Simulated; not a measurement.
# CuCl2 under changes of volume

One of the cells (46.505 Å³/atom); the others are scaled copies at fixed shape and fractional positions:

```
CELL_PARAMETERS angstrom
-2.25486 2.25486 6.85990
2.25486 -2.25486 6.85990
2.25486 2.25486 -6.85990
ATOMIC_POSITIONS crystal
Cu 0.00000 0.00000 0.00000
Cl 0.00000 0.50000 0.50000
Cl 0.50000 0.00000 0.50000
```

Measurements of this composition are mostly on another form, of space group No. 12.

- Program: an electronic-structure code
- Functional: PBEsol
- Potentials or basis: built-in PAW
- Cutoff: 420 eV (not typed: the program's choice for these potentials)
- k mesh: 8 × 8 × 8
- Occupations: fermi-dirac, width 0.05 eV
- Spin: no spin polarisation

```tsv
volume (Å³/atom)	energy over the lowest point (meV/atom)	pressure (GPa)
43.714	1.69	0.6
44.644	0.00	0.0
45.574	1.37	-0.5
46.505	?	?
47.435	11.89	-1.3
48.365	20.46	-1.6
49.295	30.90	-1.9
```

Problem. What does the run at 46.505 Å³/atom give?

Solution. Energy over the lowest point 5.43 meV/atom; pressure -0.9 GPa.

Worked out: A Birch-Murnaghan fit of order 3 (a polynomial in V^(-2/3)) to the other rows has its minimum at 44.67 Å³/atom with B0 = V·E''(V) = 25 GPa and B' = 4.9 at fixed shape and positions, which overstates the stiffness. It gives 5.44 meV/atom at 46.505 Å³/atom, against the run's 5.43, and -dE/dV = -0.9 GPa, against -0.9.

Energies are extrapolated to zero smearing.

Caveats: an odd number of electrons without spin polarisation forces a metal; a magnetic or distorted state may lie lower; the run has no spin polarisation; the PAW data sets come from PBE, with cores solved anew for the run's functional, which leaves a small shift of forces and pressure.

Run times: 7 timed runs behind this (PBEsol single point; inputs of 3 atoms) took 7 to 12 s of wall time each (median 8 s), on one thread of Intel Xeon at 2.3 GHz. Launch command: `dft run input.yaml --threads 1 --pin off --max-ram 3584MiB --backend cpu --events-out ev --progress --plain --runs-dir out`. The hosts were shared with other jobs. The program was a development build.
